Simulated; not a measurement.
# SnP: pressure and energy less free atoms against volume per atom

Periodic Kohn-Sham DFT of a crystal at fixed atoms; pressure and stress are positive in compression; the energy is the free energy less that of spherical unpolarised free atoms; site moments are those in the method's own spheres, positive along +z. The results are calculated, by an electronic-structure code.

Cell of the first row (space group Fm-3m, No. 225):
```
CELL_PARAMETERS angstrom
0.00000 2.72310 2.72310
2.72310 0.00000 2.72310
2.72310 2.72310 0.00000
ATOMIC_POSITIONS crystal
Sn 0.50000 0.50000 0.50000
P 0.00000 0.00000 0.00000
```

Settings of every row: method all-electron LAPW; functional PBEsol; relativity scalar; k mesh 10x10x10; filling fermi-dirac; smearing width 0.05 eV; basis error target 0.5 meV/atom; nucleus gaussian.

Atom start moment: 0 on all atoms.

Limits: the cell comes from a prototype or a list of computed structures and needn't be the stable phase.

```csv
row,volume per atom (Å³),pressure (GPa),energy less free atoms (eV/atom)
1,20.192,3.567,-5.0426
2,20.825,0.693,-5.0509
3,21.47,?,?
4,22.114,-3.89,-5.037
5,22.758,-5.64,-5.0177
```

Question: what pressure and energy less free atoms should row 3 give?

Worked fit of pressure. Take u = (V_r/V)^(2/3) − 1 with V_r = 21.47 Å³ an atom, which is twice the finite (Eulerian) strain; such expansions in the strain, on which the Birch-Murnaghan equation of state is built, carry the rest volume and the bulk modulus. The shown rows have u = 0.04176, 0.02054, -0.01951, -0.0381. Least squares give pressure = −1.7954 + 114.039 × u + 344.32 × u² GPa; a straight line predicts inner rows, each left out in turn, worse (root mean square 0.32 against 0.0019 GPa). The rows lie off it by 0.000, 0.001, -0.001, 0.000. The pressure vanishes at u = 0.0151, or V = 20.99 Å³ an atom, and there the bulk modulus at fixed shape and fractions is B = −V dP/dV = (2/3)(1 + u) dP/du = 84.2 GPa. The withheld row has u = 0, so the fit gives −1.7954 + 114.039 × (0) + 344.32 × (0)² = -1.795 GPa.

The calculation gave -1.798 GPa. The fit lies 0.003 GPa (0.033 % of the column's range) above it; its largest miss of a shown row is 0.001 GPa.

Worked fit of energy less free atoms. Take u = (V_r/V)^(2/3) − 1 with V_r = 21.47 Å³ an atom, which is twice the finite (Eulerian) strain; such expansions in the strain, on which the Birch-Murnaghan equation of state is built, carry the rest volume and the bulk modulus. The shown rows have u = 0.04176, 0.02054, -0.01951, -0.0381. Least squares give energy less free atoms = −5.04856 − 0.3562 × u + 11.93 × u² eV/atom; a straight line predicts inner rows, each left out in turn, worse (root mean square 0.011 against 0.00016 eV/atom). The rows lie off it by 0.0000, -0.0001, 0.0001, 0.0000. Its lowest point lies at u = 0.0149, or V = 21 Å³ an atom, and the curvature there gives the bulk modulus at fixed shape and fractions, B = (4/9)(1 + u)² E″(u)/V = 83.3 GPa. The withheld row has u = 0, so the fit gives −5.04856 − 0.3562 × (0) + 11.93 × (0)² = -5.0486 eV/atom.

The calculation gave -5.0485 eV/atom. The fit lies 0.0001 eV/atom (0.3 % of the column's range) below it, one unit of the last digit.

Timing: 5 timed runs behind this (inputs of 2 atoms) took 6.6 to 13 s of wall time each (median 7.8 s), on one thread of AMD EPYC 7R43 (Zen 3). Launch command: `dft run input.yaml --threads 1 --pin off --max-ram 2048MiB --backend cpu --events-out ev --progress --plain --runs-dir out`. The hosts were shared, and the program was a development build.
